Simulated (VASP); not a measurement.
Ba2HfO4: single point with PBEsol

The system is Ba2HfO4.

```
Ba Hf O
1.0
    -2.08029    2.08029    6.77789
     2.08029   -2.08029    6.77789
     2.08029    2.08029   -6.77789
Ba Hf O
2 1 4
Direct
  0.35256 0.35256 0.00000
  0.64744 0.64744 0.00000
  0.00000 0.00000 0.00000
  0.50000 0.00000 0.50000
  0.00000 0.50000 0.50000
  0.15461 0.15461 0.00000
  0.84539 0.84539 0.00000
```

The cell comes from a database or a generator and needn't be the stable form of this composition.

```json
{
 "Program": "VASP 6.6.1",
 "Task": "single point",
 "Functional": "PBEsol",
 "Potentials or basis": "VASP PAW PBE potentials, release 64 (Ba_sv, Hf_pv, O)",
 "Cutoff": "520 eV",
 "k mesh": "6 × 6 × 6",
 "Occupations": "gaussian, width 0.1 eV",
 "Spin": "no spin polarisation",
 "Dipole correction": "no",
 "Further INCAR settings": "ALGO = Fast; EDIFF = 1e-06; NBANDS = 36"
}
```

* Pressure: -1.9 GPa
* Largest force: 0.098 eV/Å
* Band gap on the k mesh: 3.33 eV, indirect (least direct gap 3.50 eV)

Forces on the atoms (eV/Å):
```
Ba   0.000  0.000  0.098
Ba   0.000  0.000 -0.098
Hf   0.000  0.000  0.000
O    0.000  0.000  0.000
O    0.000  0.000  0.000
O    0.000  0.000  0.071
O    0.000  0.000 -0.071
```

Stress tensor (GPa, compression positive):
```
-1.81  0.00  0.00
 0.00 -1.81  0.00
 0.00  0.00 -1.96
```

Levels at points of the mesh, in eV from the valence-band top:
```
           k point  band 24  band 25  band 26  band 27  band 28  band 29  band 30  band 31
(0.00, 0.00, 0.00)    -0.87    -0.23    -0.23    -0.16     3.53     4.10     4.10     4.13
(0.50, 0.00, 0.00)    -1.34    -0.64    -0.27    -0.25     5.16     5.17     5.55     6.16
(0.50, 0.50, 0.00)    -0.42    -0.42    -0.35    -0.06     4.24     4.85     6.01     6.31
(0.50, 0.50, 0.50)    -0.97    -0.51    -0.18    -0.18     3.33     3.57     5.06     5.07
```

Wall time 7.5 min on 1 thread of Intel(R) Xeon(R) Platinum 8259CL CPU @ 2.50GHz (Skylake/Cascade Lake), on a shared host, peak memory 0.49 GiB.

Caveat: the PAW data sets were made with another functional, which shifts forces and pressure a little; spin-orbit coupling is left out, which moves the levels of the heavy elements. A k mesh can miss the band edges.
